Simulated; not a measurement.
# TiRu under compression and expansion

```cif
data_structure
_symmetry_space_group_name_H-M 'Pm-3m'
_symmetry_Int_Tables_number 221
_cell_length_a 3.0670
_cell_length_b 3.0670
_cell_length_c 3.0670
_cell_angle_alpha 90.000
_cell_angle_beta 90.000
_cell_angle_gamma 90.000
_cell_volume 28.85
loop_
_atom_site_label
_atom_site_type_symbol
_atom_site_symmetry_multiplicity
_atom_site_Wyckoff_symbol
_atom_site_fract_x
_atom_site_fract_y
_atom_site_fract_z
_atom_site_occupancy
Ti1 Ti 1 b 0.50000 0.50000 0.50000 1
Ru1 Ru 1 a 0.00000 0.00000 0.00000 1
```

The runs use the primitive cell with vectors (3.067, 0.000, 0.000), (0.000, 3.067, 0.000), (0.000, 0.000, 3.067) Å, to which the k mesh refers.

The cell is COD entry 1527977, as deposited and not checked against the literature; nothing was relaxed.

All numbers are computed: DFT, PBE, all-electron LAPW, scalar-relativistic; DFT, PBE, PAW with the program's default frozen-core files, scalar-relativistic.

For LAPW: a Γ-centred 12×12×12 k mesh, Fermi–Dirac smearing of 0.05 eV, basis error target 0.5 meV/atom, no spin polarisation. PAW takes a cutoff of 420 eV at this cell. The runs share mesh, smearing and spin set-up. Plane-wave (PAW) pressures include the program's estimate of the Pulay term.

The cell above is scaled evenly, with fractional coordinates and shape held.

```tsv
V/V(cell)	V (Å³/atom)	P, LAPW (GPa)	P, PAW (GPa)
0.9500	13.704	16.08	16.14
0.9750	14.064	9.17	9.23
1.0000	14.425	3.09	3.15
1.0250	14.785	-2.24	-2.19
1.0500	15.146	-6.92	-6.88
```

(1) What do Birch–Murnaghan fits to the pressures give?

Results:

(1) LAPW: V0 = 14.63 Å³/atom, B0 = 214 GPa, B0′ = 4.2; PAW: V0 = 14.63 Å³/atom, B0 = 214 GPa, B0′ = 4.2.

Timing: 10 timed runs behind this (inputs of 2 atoms) needed 4.5 to 43 s of wall time each (median 21 s), on one thread of Arm Neoverse V1. Launch command: `dft run input.yaml --threads 1 --pin off --max-ram 2048MiB --backend cpu --events-out ev --progress --plain --runs-dir out`. The hosts were shared, so the times are rough. The program was a development build.
